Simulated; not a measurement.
Input for the program (plane-wave DFT, PAW):

```yaml
crystal:
  lattice:
    - [4.1856680392, 0.0, -0.0944608267]
    - [0.0, 2.7050175915, 0.0]
    - [-0.3746791317, 0.0, 4.8745171521]
  atoms:
    - { symbol: Mg, position: [0.5193825601, 0.5, 0.4603489638] }
    - { symbol: Si, position: [0.0192379074, 0.0, -0.011733155] }
    - { symbol: H, position: [0.9576130302, 0.0, 0.5370672037] }
    - { symbol: H, position: [0.475843721, 0.5, 0.9783506493] }
    - { symbol: O, position: [0.2114406852, 0.0, 0.2901345897] }
    - { symbol: O, position: [0.2512936039, 0.5, 0.8595435458] }
    - { symbol: O, position: [0.7953000563, 0.0, 0.6513259041] }
    - { symbol: O, position: [0.761388436, 0.5, 0.1347612987] }
basis:
  ecutwfc: 420
kpoints:
  mp_grid: { grid: [6, 8, 6] }
hamiltonian:
  xc: pbe
scf:
  occupations: { method: gaussian, width: 0.02 }
output:
  forces: true
  stress: true
  eigenvalues: true
  populations: true
```

Launched with
```bash
dft run input.yaml --threads 1 --pin off --max-ram 2560MiB --backend cpu --events-out ev --progress --plain --runs-dir out
```

The calculation used an electronic-structure code, DFT PBE, scalar-relativistic, plane waves, PAW.

From the run's log, abridged:

```
Pseudopotentials: kind: paw
Pseudopotential: Mg, paw, valence charge 10, recommended cutoff 420 eV (normal)
Pseudopotential: Si, paw, valence charge 4, recommended cutoff 420 eV (normal)
Pseudopotential: H, paw, valence charge 1, recommended cutoff 420 eV (normal)
Pseudopotential: O, paw, valence charge 6, recommended cutoff 420 eV (normal)
Functional definition: PBE
Crystal: 8 atoms, lattice volume = 55.095 Å³
Basis set: ecut = 420 eV, 1081 PW (Γ), exchange–correlation on 60×40×72 points (8 copies of the dense FFT grid, shifted against one another)
Bands: 28, of which v1, the nominal top of the filled ones, is band 20 counted from 1 (19 counted from 0)
Symmetry: 2 space group operations
Space group: Pm (ITA 6), of the structure as read, at distance tolerance 3.8e-5 Å
k-points: 100 of 288 (time reversal used)
Initial density: superposition of atomic densities (neutral atoms: chi_scale 0, normalization atom), corrected by the library's trained network
Initial wavefunctions: pseudopotential atomic-orbital guess
Functional: x = pbe(κ = 0.804, μ = 0.21951497), c = pbe(β = 0.06672455)
SCF iter   1: F=—  HF=-4865.890793 eV  |F-HF|=—  |Δ(HF+E_count)|=         —  Δρ=3.81e-3  dr2=5.05e-3  ethr=1.77e-3  ⟨swp⟩=6.0  Hψ=14134  notcnv=0
SCF iter   2: F=—  HF=-4865.889524 eV  |F-HF|=—  |Δ(HF+E_count)|=   1.27e-3  Δρ=1.69e-3  dr2=5.78e-4  ethr=1.26e-5  ⟨swp⟩=2.0  Hψ=5995  notcnv=0  defer=299
SCF iter   3: F=—  HF=-4865.889106 eV  |F-HF|=—  |Δ(HF+E_count)|=   4.18e-4  Δρ=5.93e-4  dr2=6.27e-5  ethr=1.44e-6  ⟨swp⟩=2.3  Hψ=4069  notcnv=0  defer=299
SCF iter   4: F=—  HF=-4865.889031 eV  |F-HF|=—  |Δ(HF+E_count)|=   7.59e-5  Δρ=7.93e-5  dr2=1.12e-6  ethr=1.57e-7  ⟨swp⟩=2.0  Hψ=3963  notcnv=0  defer=299
SCF iter   5: F=-4865.889032 eV  HF=-4865.889032 eV  |F-HF|=3.63e-8  |Δ(HF+E_count)|=   1.15e-6  Δρ=1.68e-5  dr2=5.80e-8  ethr=2.80e-9  ⟨swp⟩=2.0  Hψ=4161  notcnv=0  defer=299
SCF iter   6: F=-4865.889032 eV  HF=-4865.889032 eV  |F-HF|=4.97e-10  |Δ(HF+E_count)|=   4.95e-8  Δρ=3.48e-6  dr2=3.73e-9  ethr=1.45e-10  ⟨swp⟩=7.4  Hψ=13662  notcnv=0
SCF 1 converged in 6 iterations: F = -4865.889032 eV  dr2 = 3.73e-9
SCF converged after 6 iterations
Free energy (F): -4865.889032 eV
Harris-Foulkes:  -4865.889032 eV  (|F-HF|=4.97e-10)
Internal energy: -4865.889032 eV  (E = F + TS)
E sigma→0 (E₀):  -4865.889032 eV
Fermi energy:    11.146276 eV
--- Per-component energies (eV) ---
  E_band       = -297.658089
  E_kinetic    = 874.997044
  E_local      = -2767.959015  (includes V_loc(G=0)·N_el)
  E_nonlocal   = 314.094174
  E_hartree    = 976.386591
  E_xc         = -405.171352
  E_vxc        = -495.011667  (∫ρ·V_xc dr)
  E_paw        = -1441.133937  (= ΣΔE_a)
  E_vpaw       = -176.560432  (= ΣTr[D̂ρ^β])
  E_aug_tail   = 0.007752  (compensation charges beyond the density's cutoff)
  E_ewald      = -2417.110288
  E_smearing   =  0.000000  (= −TS)
--- Forces (eV/Å), atoms counted from 1 ---
  atom   1  Mg    -1.71389578     0.00000000    -0.65961103
  atom   2  Si    -2.44111020     0.00000000     1.81335782
  atom   3  H      3.51865008     0.00000000    -3.17589444
  atom   4  H      1.20459416     0.00000000     0.85278511
  atom   5  O      2.52904335     0.00000000     2.42448744
  atom   6  O     -1.00082245     0.00000000    -1.34673694
  atom   7  O     -2.79951435     0.00000000     3.82267855
  atom   8  O      0.70307223     0.00000000    -3.73106338
--- Stress (GPa, compression-positive) ---
       28.850904       0.000000       9.704096
        0.000000      28.643498       0.000000
        9.704093       0.000000      13.501218
  P = ⅓ Tr σ = 23.6652 GPa (236.652 kbar)
--- Band table (eV; the first three rows and the last of 100) ---
  k-point 0: bands = ["-64.3320", "-31.1207", "-31.0689", "-31.0520", "-13.5004", "-11.6080", "-9.6567", "-8.1700", "-1.1336", "0.0878", "2.4729", "3.1094", "4.2602", "4.2603", "5.6936", "6.2470", "6.8483", "7.0842", "8.3986", "8.7883", "13.5043", "16.2047", "17.5347", "19.5379", "19.6724", "20.7566", "21.2699", "21.3970"]
  k-point 1: bands = ["-64.3320", "-31.1208", "-31.0689", "-31.0520", "-13.4465", "-11.6936", "-9.6716", "-8.1484", "-1.0687", "0.1918", "2.4684", "3.0545", "4.2753", "4.4302", "5.5051", "6.2488", "6.7761", "6.8215", "8.3742", "8.7837", "13.8991", "16.3855", "17.6098", "19.3575", "19.8130", "20.5545", "21.3876", "21.4606"]
  k-point 2: bands = ["-64.3320", "-31.1209", "-31.0689", "-31.0520", "-13.3211", "-11.8823", "-9.6953", "-8.1113", "-0.9433", "0.4300", "2.3528", "3.2096", "4.3061", "4.5041", "5.2614", "6.1744", "6.2503", "6.7691", "8.3116", "8.7736", "14.7905", "16.7103", "17.5906", "19.1282", "19.8685", "20.4554", "21.5917", "21.7349"]
  k-point 99: bands = ["-64.3214", "-31.1891", "-31.1099", "-31.0291", "-11.9100", "-11.3952", "-8.9323", "-8.4621", "-0.3398", "0.3116", "0.4759", "2.0113", "2.7993", "4.0437", "4.2009", "5.9369", "6.1049", "6.3009", "7.5829", "7.6381", "15.2801", "17.6528", "18.3588", "18.4350", "19.8512", "20.3746", "21.3492", "21.8837"]
--- Löwdin populations: 8 sites ---
  site symbol q [e]
     0     Mg      8.3940
     1     Si      2.4208
     2      H      0.6291
     3      H      0.6614
     4      O      7.0576
     5      O      6.7344
     6      O      6.8858
     7      O      6.8428
  spilling = 0.009352 (of n_electrons = 40.000000)
```

The run converged.

Time and hardware: the PBE single point behind this (8 atoms in its input) took 32 s of wall time on one thread (processor not recorded). The program was a development build.
